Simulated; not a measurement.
Ca₂AsI: electron density at the nuclei under pressure

```xyz
4
Lattice="2.1985 1.2693 7.4300 -2.1985 1.2693 7.4300 0.0000 -2.5386 7.4300" Properties=species:S:1:pos:R:3 pbc="T T T"
Ca    0.0000    0.0000    5.1557
Ca    0.0000    0.0000   17.1343
As    0.0000    0.0000   11.1450
I     0.0000    0.0000    0.0000
```

Atoms are numbered in the order listed.

The cell is COD entry 1538039, as deposited and not checked against the literature; nothing was relaxed.

No spin–orbit coupling, which matters for the heavy atoms here.

Method: DFT, PBEsol, all-electron PAW with datasets made for the crystal, scalar-relativistic.

The runs use a Γ-centred 7×7×7 k mesh, Fermi–Dirac smearing of 0.03 eV, cutoff 280 eV (chosen by the program for this cell), no spin polarisation.

The contact density is the mean electron density over the nuclear volume; its changes set Mössbauer isomer shifts. Changes below are taken from the unscaled cell, where it is 41183.2 e/Å³ at Ca1, 235115 e/Å³ at As3, 1.60147e+06 e/Å³ at I4.

```csv
V/V(cell),P (GPa),Δρ(0) Ca1 (e/Å³),Δρ(0) As3 (e/Å³),Δρ(0) I4 (e/Å³),Vzz Ca1 (10²¹ V/m²),Vzz As3 (10²¹ V/m²),Vzz I4 (10²¹ V/m²)
0.9400,0.9,?,-0.68,-1.04,1.67,2.88,2.66
0.9600,0.0,0.09,-0.47,-0.68,1.65,2.74,2.76
0.9800,-0.7,0.04,-0.25,-0.33,1.63,2.61,2.86
0.9900,-1.1,0.02,-0.12,-0.16,1.63,2.54,2.90
1.0000,-1.4,0.00,0.00,0.00,1.62,2.48,2.95
1.0100,-1.7,-0.02,0.14,0.17,1.61,?,2.99
1.0200,-2.0,-0.04,0.28,?,1.60,2.35,3.03
1.0400,-2.6,-0.08,0.57,0.64,1.58,2.23,3.12
1.0600,-3.1,-0.12,0.88,0.94,1.56,2.11,3.20
```

Q: What belongs in the row "1.0100", column "Vzz As3 (10²¹ V/m²)"?

A: 2.41.

Q: Give the missing entry: row "1.0200", column "Δρ(0) I4 (e/Å³)".

A: 0.33.

Q: What belongs in the row "0.9400", column "Δρ(0) Ca1 (e/Å³)"?

A: 0.15.

The datasets are made afresh for each cell, so very small changes are uncertain. Scalar relativity leaves out the p1/2 density at heavy nuclei.

Time and hardware: 9 timed runs behind this (inputs of 4 atoms) took 27 to 67 s of wall time each (median 35 s), on one thread of Arm Neoverse V1 or Arm Neoverse V2. Launch command: `dft run input.yaml --threads 1 --pin off --max-ram 4096MiB --backend cpu --events-out ev --progress --plain --runs-dir out`. The hosts were shared, so the times are rough. The program was a development build.
